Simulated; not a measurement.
input.yaml

```yaml
crystal:
  lattice:
    - [6.1938710141, 0.0, 0.0]
    - [0.0, 8.7594563917, 0.0]
    - [0.0, 0.0, 26.4738710141]
  atoms:
    - { symbol: Si, position: [0.25, 0.75, 0.3021847465] }
    - { symbol: Si, position: [0.25, 0.25, 0.3021847465] }
    - { symbol: Si, position: [0.75, 0.75, 0.3021847465] }
    - { symbol: Si, position: [0.75, 0.25, 0.3021847465] }
    - { symbol: C, position: [0.5, 0.125, 0.3021847465] }
    - { symbol: C, position: [0.5, 0.625, 0.3021847465] }
    - { symbol: C, position: [0.0, 0.125, 0.3021847465] }
    - { symbol: C, position: [0.0, 0.625, 0.3021847465] }
    - { symbol: Si, position: [0.5, 0.5, 0.3606751634] }
    - { symbol: Si, position: [0.5, 0.0, 0.3606751634] }
    - { symbol: Si, position: [0.0, 0.5, 0.3606751634] }
    - { symbol: Si, position: [0.0, 0.0, 0.3606751634] }
    - { symbol: C, position: [0.75, 0.875, 0.3606751634] }
    - { symbol: C, position: [0.75, 0.375, 0.3606751634] }
    - { symbol: C, position: [0.25, 0.875, 0.3606751634] }
    - { symbol: C, position: [0.25, 0.375, 0.3606751634] }
    - { symbol: Si, position: [0.75, 0.2457415704, 0.4184569447] }
    - { symbol: Si, position: [0.75, 0.7457415704, 0.4184569447] }
    - { symbol: Si, position: [0.25, 0.2457415704, 0.4184569447] }
    - { symbol: Si, position: [0.25, 0.7457415704, 0.4184569447] }
    - { symbol: C, position: [0.0, 0.6219099806, 0.4196227186] }
    - { symbol: C, position: [0.0, 0.1219099806, 0.4196227186] }
    - { symbol: C, position: [0.5, 0.6219099806, 0.4196227186] }
    - { symbol: C, position: [0.5, 0.1219099806, 0.4196227186] }
    - { symbol: Si, position: [0.0, -0.0017498135, 0.4797439817] }
    - { symbol: Si, position: [0.0, 0.4982501865, 0.4797439817] }
    - { symbol: Si, position: [0.5, -0.0017498135, 0.4797439817] }
    - { symbol: Si, position: [0.5, 0.4982501865, 0.4797439817] }
    - { symbol: C, position: [0.25, 0.3758501016, 0.4779584774] }
    - { symbol: C, position: [0.25, 0.8758501016, 0.4779584774] }
    - { symbol: C, position: [0.75, 0.3758501016, 0.4779584774] }
    - { symbol: C, position: [0.75, 0.8758501016, 0.4779584774] }
    - { symbol: Si, position: [0.25, 0.7228397396, 0.5265564945] }
    - { symbol: Si, position: [0.25, 0.2228397396, 0.5265564945] }
    - { symbol: Si, position: [0.75, 0.7228397396, 0.5265564945] }
    - { symbol: Si, position: [0.75, 0.2228397396, 0.5265564945] }
    - { symbol: C, position: [0.5, 0.1259884285, 0.5361302734] }
    - { symbol: C, position: [0.5, 0.6259884285, 0.5361302734] }
    - { symbol: C, position: [0.0, 0.1259884285, 0.5361302734] }
    - { symbol: C, position: [0.0, 0.6259884285, 0.5361302734] }
    - { symbol: Ru, position: [0.25, 0.4916055322, 0.645294513] }
    - { symbol: O, position: [0.25, 0.4916055322, 0.5807025235] }
    - { symbol: O, position: [0.1058739399, 0.338339251, 0.6668251762] }
    - { symbol: O, position: [0.1343638787, 0.6564919837, 0.6668251762] }
    - { symbol: O, position: [0.509767512, 0.4799745857, 0.6668251762] }
basis:
  ecutwfc: 420
kpoints:
  mp_grid: { grid: [3, 2, 1] }
hamiltonian:
  xc: pbe
scf:
  occupations: { method: gaussian, width: 0.05 }
output:
  forces: true
  eigenvalues: true
  write_density: true
  write_potential: true
  elf: true
  volumetric_format: npy
relax:
  adjacent_minimum: "off"
  f_tol: 0.04
  max_steps: 100
  constraints: [{ sites: [0, 1, 2, 3, 4, 5, 6, 7, 8, 9, 10, 11, 12, 13, 14, 15] }]
efield:
  axis: 3
  dipole_correction: true
  ramp_width: 0.04
```

Run as
```bash
dft run input.yaml --threads 4 --pin off --max-ram 12288MiB --backend cpu --events-out ev --progress --plain --runs-dir out
```

Theory: DFT PBE, scalar-relativistic, plane waves, PAW.

From the run's log, abridged:

```
Pseudopotentials: kind: paw
Pseudopotential: Si, paw, valence charge 4, recommended cutoff 420 eV (normal)
Pseudopotential: C, paw, valence charge 4, recommended cutoff 420 eV (normal)
Pseudopotential: Ru, paw, valence charge 16, recommended cutoff 420 eV (normal)
Pseudopotential: O, paw, valence charge 6, recommended cutoff 420 eV (normal)
Functional definition: PBE
Crystal: 45 atoms, lattice volume = 1436.338 Å³
Basis set: ecut = 420 eV, 28033 PW (Γ), exchange–correlation on 90×120×360 points (8 copies of the dense FFT grid, shifted against one another)
Bands: 145, of which v1, the nominal top of the filled ones, is band 100 counted from 1 (99 counted from 0)
Symmetry: 1 space group operations
Space group: P1 (ITA 1), of the structure as read, at distance tolerance 1.1e-4 Å
k-points: 4 of 6 (time reversal used)
Initial density: superposition of atomic densities (neutral atoms: chi_scale 0, normalization atom), corrected by the library's trained network
Initial wavefunctions: pseudopotential atomic-orbital guess
Functional: x = pbe(κ = 0.804, μ = 0.21951497), c = pbe(β = 0.06672455)
SCF iter   1: F=—  HF=-25862.364289 eV  |F-HF|=—  |Δ(HF+E_count)|=         —  Δρ=7.45e-3  dr2=1.42e0  ethr=1.77e-3  p=-0.343 e·Å  D=-4.33e-2 V/Å  ΔV_dip=1.15 eV  dr2_dipole=1.28e-1  V_vac-E_F(+/−)=6.27/5.12 eV  ⟨swp⟩=7.0  Hψ=2970  notcnv=0  defer=114
efield: sawtooth ramp at fractional position 0.9645 (placed from the atoms, in the widest stretch of the axis that holds none; the zero of the levels goes with the place), width 0.0400; the density the first Hamiltonian is built on has a dipole p = -0.343 e·Å; the dipole correction subtracts the counter field D = -4.33e-2 V/Å, which shifts the + side's vacuum level by +1.15 eV against the − side's; the planar-averaged density in the ramp window peaks in size at 1.1e-5 e/Å³
SCF iter   2: F=—  HF=-25862.683884 eV  |F-HF|=—  |Δ(HF+E_count)|=   3.20e-1  Δρ=1.46e-2  dr2=4.56e0  ethr=7.12e-4  p=-0.553 e·Å  D=-6.96e-2 V/Å  ΔV_dip=1.84 eV  dr2_dipole=3.37e-1  V_vac-E_F(+/−)=6.65/4.81 eV  ⟨swp⟩=3.0  Hψ=1109  notcnv=0  defer=147  recentre
SCF iter   3: F=—  HF=-25862.198433 eV  |F-HF|=—  |Δ(HF+E_count)|=   4.85e-1  Δρ=4.68e-3  dr2=5.68e-1  ethr=7.12e-4  p=-0.369 e·Å  D=-4.64e-2 V/Å  ΔV_dip=1.23 eV  dr2_dipole=1.12e-1  V_vac-E_F(+/−)=6.25/5.02 eV  ⟨swp⟩=3.8  Hψ=928  notcnv=0  defer=147
SCF iter   4: F=—  HF=-25862.138053 eV  |F-HF|=—  |Δ(HF+E_count)|=   6.04e-2  Δρ=9.03e-4  dr2=1.63e-2  ethr=2.84e-4  p=-0.404 e·Å  D=-5.10e-2 V/Å  ΔV_dip=1.35 eV  dr2_dipole=9.81e-6  V_vac-E_F(+/−)=6.33/4.98 eV  ⟨swp⟩=2.0  Hψ=985  notcnv=0  defer=147
SCF iter   5: F=—  HF=-25862.137976 eV  |F-HF|=—  |Δ(HF+E_count)|=   7.69e-5  Δρ=5.43e-4  dr2=5.79e-3  ethr=8.16e-6  p=-0.401 e·Å  D=-5.06e-2 V/Å  ΔV_dip=1.34 eV  dr2_dipole=7.81e-5  V_vac-E_F(+/−)=6.32/4.99 eV  ⟨swp⟩=2.0  Hψ=814  notcnv=0  defer=147
SCF iter   6: F=—  HF=-25862.138034 eV  |F-HF|=—  |Δ(HF+E_count)|=   5.86e-5  Δρ=2.73e-4  dr2=2.06e-3  ethr=2.90e-6  p=-0.400 e·Å  D=-5.04e-2 V/Å  ΔV_dip=1.33 eV  dr2_dipole=8.20e-5  V_vac-E_F(+/−)=6.33/4.99 eV  ⟨swp⟩=2.0  Hψ=793  notcnv=0  defer=147
SCF iter   7: F=—  HF=-25862.138153 eV  |F-HF|=—  |Δ(HF+E_count)|=   1.19e-4  Δρ=1.30e-4  dr2=8.48e-4  ethr=1.03e-6  p=-0.397 e·Å  D=-5.00e-2 V/Å  ΔV_dip=1.32 eV  dr2_dipole=1.77e-4  V_vac-E_F(+/−)=6.32/5.00 eV  ⟨swp⟩=2.0  Hψ=608  notcnv=0  defer=147
SCF iter   8: F=—  HF=-25862.138158 eV  |F-HF|=—  |Δ(HF+E_count)|=   4.80e-6  Δρ=1.03e-4  dr2=5.06e-4  ethr=4.24e-7  p=-0.395 e·Å  D=-4.98e-2 V/Å  ΔV_dip=1.32 eV  dr2_dipole=1.47e-4  V_vac-E_F(+/−)=6.32/5.00 eV  ⟨swp⟩=2.0  Hψ=742  notcnv=0  defer=147
SCF iter   9: F=—  HF=-25862.138148 eV  |F-HF|=—  |Δ(HF+E_count)|=   1.03e-5  Δρ=4.70e-5  dr2=1.16e-4  ethr=2.53e-7  p=-0.396 e·Å  D=-4.98e-2 V/Å  ΔV_dip=1.32 eV  dr2_dipole=3.01e-5  V_vac-E_F(+/−)=6.32/5.01 eV  ⟨swp⟩=2.0  Hψ=544  notcnv=0  defer=147
SCF iter  10: F=-25862.138171 eV  HF=-25862.138172 eV  |F-HF|=9.67e-7  |Δ(HF+E_count)|=   2.37e-5  Δρ=2.18e-5  dr2=1.16e-5  ethr=2.00e-8  p=-0.396 e·Å  D=-4.99e-2 V/Å  ΔV_dip=1.32 eV  dr2_dipole=2.78e-7  V_vac-E_F(+/−)=6.33/5.01 eV  ⟨swp⟩=34.8  Hψ=7833  notcnv=0
SCF 1 converged in 10 iterations: F = -25862.138171 eV  dr2 = 1.16e-5
relax step   1: F+E_penalty+E_count = -25862.13817053 eV  Δ(F+E_penalty+E_count) = +0.000e0 eV  max|allowed force component| = 2.600e0 eV/Å  Δτ_max = 0.0000 Å  (10 SCF iters, dr2 threshold 4.00e-5 eV, accepted)
Initial density: handed on by an earlier stage of this run
Initial wavefunctions: those handed on with the density
SCF iter   1: F=—  HF=-25862.840617 eV  |F-HF|=—  |Δ(HF+E_count)|=         —  Δρ=7.14e-3  dr2=8.48e-1  ethr=4.29e-4  p=-0.396 e·Å  D=-4.99e-2 V/Å  ΔV_dip=1.32 eV  dr2_dipole=4.28e-2  V_vac-E_F(+/−)=6.32/5.00 eV  ⟨swp⟩=2.0  Hψ=2242  notcnv=0  defer=146
efield: sawtooth ramp at fractional position 0.9645 (handed on by an earlier solve), width 0.0400; the density the first Hamiltonian is built on has a dipole p = -0.396 e·Å; the dipole correction subtracts the counter field D = -4.99e-2 V/Å, which shifts the + side's vacuum level by +1.32 eV against the − side's; the planar-averaged density in the ramp window peaks in size at 1.6e-7 e/Å³
SCF iter   2: F=—  HF=-25863.335497 eV  |F-HF|=—  |Δ(HF+E_count)|=   4.95e-1  Δρ=1.67e-2  dr2=7.25e0  ethr=4.24e-4  p=-0.258 e·Å  D=-3.25e-2 V/Å  ΔV_dip=0.86 eV  dr2_dipole=3.50e-1  V_vac-E_F(+/−)=5.87/5.01 eV  ⟨swp⟩=5.0  Hψ=1212  notcnv=0  defer=146  recentre
SCF iter   3: F=—  HF=-25862.722105 eV  |F-HF|=—  |Δ(HF+E_count)|=   6.13e-1  Δρ=4.29e-3  dr2=3.54e-1  ethr=4.24e-4  p=-0.377 e·Å  D=-4.75e-2 V/Å  ΔV_dip=1.26 eV  dr2_dipole=2.75e-2  V_vac-E_F(+/−)=6.26/5.00 eV  ⟨swp⟩=4.0  Hψ=1246  notcnv=0  defer=146
SCF iter   4: F=—  HF=-25862.682755 eV  |F-HF|=—  |Δ(HF+E_count)|=   3.93e-2  Δρ=7.72e-4  dr2=1.04e-2  ethr=1.77e-4  p=-0.348 e·Å  D=-4.38e-2 V/Å  ΔV_dip=1.16 eV  dr2_dipole=1.45e-3  V_vac-E_F(+/−)=6.17/5.00 eV  ⟨swp⟩=2.0  Hψ=849  notcnv=0  defer=146
SCF iter   5: F=—  HF=-25862.681902 eV  |F-HF|=—  |Δ(HF+E_count)|=   8.53e-4  Δρ=4.61e-4  dr2=4.59e-3  ethr=5.22e-6  p=-0.342 e·Å  D=-4.30e-2 V/Å  ΔV_dip=1.14 eV  dr2_dipole=5.14e-4  V_vac-E_F(+/−)=6.14/5.01 eV  ⟨swp⟩=2.0  Hψ=902  notcnv=0  defer=146
   ...
SCF iter   8: F=-25865.252162 eV  HF=-25865.252161 eV  |F-HF|=1.39e-7  |Δ(HF+E_count)|=   3.35e-7  Δρ=1.36e-6  dr2=5.96e-8  ethr=5.00e-11  p=-0.208 e·Å  D=-2.62e-2 V/Å  ΔV_dip=0.69 eV  dr2_dipole=7.98e-9  V_vac-E_F(+/−)=5.68/4.99 eV  ⟨swp⟩=14.8  Hψ=4437  notcnv=0
SCF 29 converged in 8 iterations: F = -25865.252162 eV  dr2 = 5.96e-8
relax step  29: F+E_penalty+E_count = -25865.25216160 eV  Δ(F+E_penalty+E_count) = -7.339e-4 eV  max|allowed force component| = 2.608e-2 eV/Å  Δτ_max = 0.0398 Å  (8 SCF iters, accepted)
WARN: The output density's exchange-correlation potential varies sharply where the density is thin. Do not read a vacuum level from v_tot or v_xc, or from such a field of the output density. On a cell that repeats whose density bears no net charge and no dipole along the vacuum's axis use v_es (v_loc + v_h of the components); under efield.dipole_correction with no amplitude use v_es + v_field, which holds any external_charges[].barrier, or the levels of the report's work_function block, which leave it out; under a non-zero efield.amplitude the vacuum is tilted and has no level; on a cell that repeats and bears such a dipole with no correction it is tilted too, and efield.dipole_correction wi ...
SCF converged after 8 iterations
Free energy (F): -25865.252162 eV
Harris-Foulkes:  -25865.252161 eV  (|F-HF|=1.39e-7)
Internal energy: -25865.239610 eV  (E = F + TS)
E sigma→0 (E₀):  -25865.245886 eV
Entropy (-TS):   -0.012551 eV (-0.279 meV/atom)
Fermi energy:    -0.269584 eV
Dipole field:    D = -0.026119 V/Å  (p = -0.207327 e·Å, saw-weighted, corrected)
Work function:   Φ+ = 5.6793 eV   Φ− = 4.9879 eV
Levels:          The Fermi level and band energies are counted from a zero that moves with the ramp; work functions are not
--- Per-component energies (eV) ---
  E_band       = -1771.295409
  E_kinetic    = 3846.644157
  E_local      = -118941.865354  (includes V_loc(G=0)·N_el)
  E_nonlocal   = 1569.052961
  E_hartree    = 57525.100737
  E_xc         = -2560.300172
  E_vxc        = -2754.814208  (∫ρ·V_xc dr)
  E_paw        = -16325.190698  (= ΣΔE_a)
  E_vpaw       = -537.270502  (= ΣTr[D̂ρ^β])
  E_aug_tail   = 0.009589  (compensation charges beyond the density's cutoff)
  E_efield     = 0.002708  (sawtooth field / dipole correction)
  E_vefield    = -3.260574  (∫n·V_field dr)
  E_ewald      = 49021.306461
  E_smearing   = -0.012551  (= −TS)
--- Forces (eV/Å), atoms counted from 1 ---
  atom   1  Si     0.06186050    -2.99734044     1.62373277
  atom   2  Si    -0.00746714    -2.82563380     1.64559343
  atom   3  Si    -0.04611587    -2.98360104     1.61677471
  atom   4  Si    -0.00637092    -2.83399797     1.57777830
  atom   5  C      0.01763167     1.86481024    -0.35847533
  atom   6  C     -0.00166605     1.91417683    -0.42836354
  atom   7  C      0.01932878     1.84973386    -0.36777142
  atom   8  C     -0.03140208     1.83023007    -0.33118817
  atom   9  Si    -0.02742966     0.25325293    -0.93922597
  atom  10  Si    -0.02911274     0.38183646    -0.94325624
  atom  11  Si     0.03518354     0.22521746    -1.03007878
  atom  12  Si     0.01848401     0.40515774    -0.86680583
  atom  13  C      0.00863254     0.73156097    -0.44821002
  atom  14  C     -0.01060180     0.75339436    -0.12598649
  atom  15  C      0.00619025     0.68607395    -0.35820749
  atom  16  C     -0.00874301     0.74331419    -0.26259111
  atom  17  Si     0.00228045     0.00246859     0.00227378
  atom  18  Si     0.00133748    -0.00271441    -0.00056708
  atom  19  Si    -0.00089200     0.00601847     0.00186013
  atom  20  Si    -0.00049643    -0.00299492    -0.00182742
  atom  21  C      0.00106296     0.00263115    -0.00120072
  atom  22  C      0.00149665    -0.00221105    -0.00302452
  atom  23  C      0.00107625     0.00132684     0.00101221
  atom  24  C     -0.00395767    -0.00231479    -0.00163292
  atom  25  Si    -0.00012085    -0.00035184     0.00189501
  atom  26  Si    -0.00495886    -0.00045031    -0.00555396
  atom  27  Si     0.00252963    -0.00388505     0.00697080
  atom  28  Si     0.00218294     0.00164298    -0.00453980
  atom  29  C     -0.00052864    -0.00396345     0.00697406
  atom  30  C     -0.00246406     0.00115286    -0.00015113
  atom  31  C     -0.00204254    -0.00482221    -0.00035015
  atom  32  C      0.00139616    -0.00088734    -0.00571105
  atom  33  Si     0.00051699    -0.00453963    -0.00004770
  atom  34  Si    -0.00922783    -0.00608732    -0.01057301
  atom  35  Si     0.00112503    -0.00198175    -0.00419965
  atom  36  Si    -0.00193214     0.00363276     0.00124407
  atom  37  C      0.00578549    -0.00240676    -0.00457970
  atom  38  C     -0.00426177     0.00385474     0.00045861
  atom  39  C      0.00394531     0.00525778     0.00133628
  atom  40  C      0.00527154     0.00555464    -0.00324043
  atom  41  Ru    -0.00627272    -0.01982380     0.02607517
  atom  42  O      0.00449199     0.01982883     0.01379348
  atom  43  O      0.01470168     0.02131263    -0.00597133
  atom  44  O     -0.00254291    -0.00453502    -0.00986546
  atom  45  O     -0.00781259    -0.00902231    -0.00477149
--- Band table (eV) ---
  k-point 0: bands = ["-75.7113", "-46.5156", "-45.4348", "-45.3489", "-21.5183", "-19.5641", "-19.3418", "-18.7042", "-16.1203", "-14.8989", "-14.5953", "-14.4975", "-13.6495", "-13.4366", "-13.3265", "-13.0949", "-12.9526", "-12.6978", "-12.5810", "-12.4454", "-12.3180", "-12.0424", "-11.8720", "-11.6651", "-11.4251", "-11.2382", "-10.8311", "-10.5677", "-9.6833", "-9.2423", "-9.1197", "-8.8123", "-8.7311", "-8.6856", "-8.4974", "-8.3437", "-8.0284", "-7.9826", "-7.8302", "-7.7370", "-7.5152", "-7.1399", "-6.9854", "-6.9776", "-6.9458", "-6.7714", "-6.6092", "-6.3245", "-6.2324", "-6.1397", "-5.9374", "-5.8709", "-5.5317", "-5.4671", "-5.3155", "-5.2092", "-5.2034", "-5.1044", "-4.9830", " ...
  k-point 1: bands = ["-75.7114", "-46.5156", "-45.4348", "-45.3489", "-21.5183", "-19.5641", "-19.3418", "-18.7042", "-15.8331", "-15.6065", "-14.6126", "-14.3784", "-13.2316", "-13.0999", "-12.9330", "-12.9062", "-12.8703", "-12.8058", "-12.7657", "-12.6205", "-12.2433", "-12.0512", "-12.0223", "-12.0067", "-11.9677", "-11.4677", "-10.7867", "-10.6604", "-9.3641", "-8.9080", "-8.6798", "-8.5608", "-8.4477", "-8.3986", "-8.3402", "-8.2607", "-8.0823", "-8.0180", "-7.9242", "-7.8963", "-7.7516", "-7.7107", "-7.6469", "-7.2645", "-7.1370", "-6.8962", "-6.8787", "-6.7135", "-6.5183", "-6.1057", "-5.6914", "-5.3695", "-5.2389", "-5.1498", "-5.0455", "-4.9907", "-4.9748", "-4.8533", "-4.7795", " ...
  k-point 2: bands = ["-75.7113", "-46.5156", "-45.4348", "-45.3489", "-21.5174", "-19.5623", "-19.3425", "-18.7048", "-15.7714", "-14.7596", "-14.5604", "-14.2712", "-14.1787", "-13.6153", "-13.4072", "-13.3273", "-13.2969", "-13.1158", "-12.6451", "-12.5233", "-12.3393", "-12.1321", "-11.8399", "-11.6390", "-11.4881", "-11.2700", "-11.0742", "-10.8701", "-9.1214", "-8.5599", "-8.4940", "-8.4346", "-8.2174", "-8.0889", "-8.0385", "-8.0124", "-7.8463", "-7.7139", "-7.5802", "-7.5258", "-7.2609", "-6.9935", "-6.9382", "-6.8011", "-6.7229", "-6.5169", "-6.3722", "-6.2595", "-6.1629", "-6.0209", "-5.8338", "-5.7849", "-5.6624", "-5.6375", "-5.5492", "-5.4992", "-5.3869", "-5.1616", "-5.1060", " ...
  k-point 3: bands = ["-75.7113", "-46.5156", "-45.4348", "-45.3489", "-21.5174", "-19.5623", "-19.3425", "-18.7048", "-15.4915", "-15.2633", "-14.5118", "-14.2916", "-14.2525", "-14.0358", "-13.3447", "-13.0948", "-12.7815", "-12.6296", "-12.5903", "-12.3263", "-12.2488", "-12.1200", "-12.0410", "-11.7536", "-11.7424", "-11.5316", "-11.1473", "-11.1010", "-9.2096", "-8.7799", "-8.6702", "-8.3161", "-8.2179", "-8.0675", "-7.9531", "-7.8493", "-7.7484", "-7.6154", "-7.5525", "-7.2957", "-7.2392", "-7.1498", "-6.9745", "-6.7909", "-6.7520", "-6.6218", "-6.4624", "-6.3144", "-6.2975", "-6.1806", "-5.9062", "-5.7576", "-5.7055", "-5.4888", "-5.3691", "-5.3020", "-5.2239", "-5.1352", "-5.0552", " ...
--- Relaxed structure (29 steps of the walk, 28 accepted, 0 SCFs on fresh bases) ---
  F+E_penalty+E_count = -25865.25216160 eV   max|allowed force component| = 2.608e-2 eV/Å
  atoms:
    - { symbol: Si, position: [0.25, 0.75, 0.3021847465] }
    - { symbol: Si, position: [0.25, 0.25, 0.3021847465] }
    - { symbol: Si, position: [0.75, 0.75, 0.3021847465] }
    - { symbol: Si, position: [0.75, 0.25, 0.3021847465] }
    - { symbol: C, position: [0.5, 0.125, 0.3021847465] }
    - { symbol: C, position: [0.5, 0.625, 0.3021847465] }
    - { symbol: C, position: [0.0, 0.125, 0.3021847465] }
    - { symbol: C, position: [0.0, 0.625, 0.3021847465] }
    - { symbol: Si, position: [0.5, 0.5, 0.3606751634] }
    - { symbol: Si, position: [0.5, 0.0, 0.3606751634] }
    - { symbol: Si, position: [0.0, 0.5, 0.3606751634] }
    - { symbol: Si, position: [0.0, 0.0, 0.3606751634] }
    - { symbol: C, position: [0.75, 0.875, 0.3606751634] }
    - { symbol: C, position: [0.75, 0.375, 0.3606751634] }
    - { symbol: C, position: [0.25, 0.875, 0.3606751634] }
    - { symbol: C, position: [0.25, 0.375, 0.3606751634] }
    - { symbol: Si, position: [0.74975264, 0.24688229, 0.41903939] }
    - { symbol: Si, position: [0.74903959, 0.74497048, 0.41759151] }
    - { symbol: Si, position: [0.24987982, 0.24836471, 0.41960641] }
    - { symbol: Si, position: [0.25130731, 0.74472845, 0.41783240] }
    - { symbol: C, position: [-9.93047574e-5, 0.62259492, 0.42027812] }
    - { symbol: C, position: [0.00024665, 0.12405830, 0.41923912] }
    - { symbol: C, position: [0.50067901, 0.62075525, 0.42007366] }
    - { symbol: C, position: [0.49899817, 0.12335802, 0.41925587] }
    - { symbol: Si, position: [0.00108072, 0.00138518, 0.47887692] }
    - { symbol: Si, position: [0.00252946, 0.49427012, 0.47791015] }
    - { symbol: Si, position: [0.49853869, -0.00084142, 0.47852344] }
    - { symbol: Si, position: [0.49834358, 0.49759980, 0.48062717] }
    - { symbol: C, position: [0.25067812, 0.37372160, 0.47946281] }
    - { symbol: C, position: [0.24664404, 0.87459748, 0.47624666] }
    - { symbol: C, position: [0.75008986, 0.37564753, 0.48041141] }
    - { symbol: C, position: [0.75191126, 0.87720717, 0.47541669] }
    - { symbol: Si, position: [0.25816728, 0.73422990, 0.52740919] }
    - { symbol: Si, position: [0.25369011, 0.23509233, 0.53710333] }
    - { symbol: Si, position: [0.73827901, 0.73653305, 0.52561492] }
    - { symbol: Si, position: [0.75069555, 0.21527778, 0.52847278] }
    - { symbol: C, position: [0.49970853, 0.11952526, 0.53435390] }
    - { symbol: C, position: [0.49979180, 0.63099298, 0.53699447] }
    - { symbol: C, position: [0.00427524, 0.12279558, 0.53495735] }
    - { symbol: C, position: [-0.00323380, 0.63312243, 0.54064717] }
    - { symbol: Ru, position: [0.09285872, 0.43743999, 0.63507573] }
    - { symbol: O, position: [0.28098436, 0.33180361, 0.59098570] }
    - { symbol: O, position: [-0.09180865, 0.30493019, 0.65270662] }
    - { symbol: O, position: [-0.05168614, 0.56524297, 0.58746650] }
    - { symbol: O, position: [0.23820159, 0.55529546, 0.67238846] }
```

The relaxation met its thresholds.

Time: 14 min on 4 threads of Intel(R) Xeon(R) Platinum 8375C CPU @ 2.90GHz (Ice Lake), with other jobs on the host, peak memory 3.4 GiB.

Spin polarisation was left out, and a magnetic state may lie lower.